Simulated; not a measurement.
## Compressing LiHPd

These are results of DFT PBE, scalar-relativistic, plane waves, PAW, not measurements. Settings: 420 eV cutoff, 16×16×12 k-mesh, Gaussian smearing of 0.10 eV, no spin polarisation.

Starting point, cell and atoms relaxed:

```
CELL_PARAMETERS angstrom
2.79473 0.00000 0.00000
0.00000 2.79473 0.00000
0.00000 0.00000 3.97155
ATOMIC_POSITIONS crystal
Li 0.50000 0.50000 0.50000
H 0.50000 0.50000 0.00000
Pd 0.00000 0.00000 0.00000
```

Cell and atoms are relaxed at each pressure within the symmetry of the start, at zero temperature, so transitions that lower the symmetry aren't seen. The k-mesh given is that at zero pressure and may differ at others. a, b and c are the lengths of the cell vectors above.

| P (GPa) | V (Å³/atom) | V/V0 | a (Å) | b (Å) | c (Å) |
| --- | --- | --- | --- | --- | --- |
| -1 | 10.49 | 1.014 | 2.802 | 2.802 | 4.008 |
| 0 | 10.34 | 1.000 | 2.795 | 2.795 | 3.972 |
| 1 | 10.20 | 0.986 | 2.788 | 2.788 | 3.937 |
| 4 | 9.83 | 0.951 | 2.772 | 2.772 | 3.839 |
| 12 | 9.09 | 0.879 | 2.737 | 2.737 | 3.639 |
| 25 | 8.29 | 0.802 | 2.693 | 2.693 | 3.430 |
| 50 | 7.35 | 0.711 | 2.635 | 2.635 | 3.176 |
| 90 | 6.50 | 0.628 | 2.569 | 2.569 | 2.954 |

(1) What bulk modulus and pressure derivative fit these points?

(2) Which cell vector or vectors give way most up to 90 GPa?

Results:

(1) A third-order Birch–Murnaghan fit gives B0 = 70 GPa and B0' = 4.3.

(2) c: the changes are a -8.1 %, b -8.1 %, c -25.6 %.

Run times: 8 of the runs behind this (inputs of 3 atoms) took 27 to 45 s of wall time each (median 30 s), on one thread (processor not recorded). Among them: PBE cell relaxation, 45 s. Launch command of the longest: `dft run input.yaml --threads 1 --pin off --max-ram 1331MiB --backend cpu --events-out ev --progress --plain --runs-dir out`. The program was a development build.
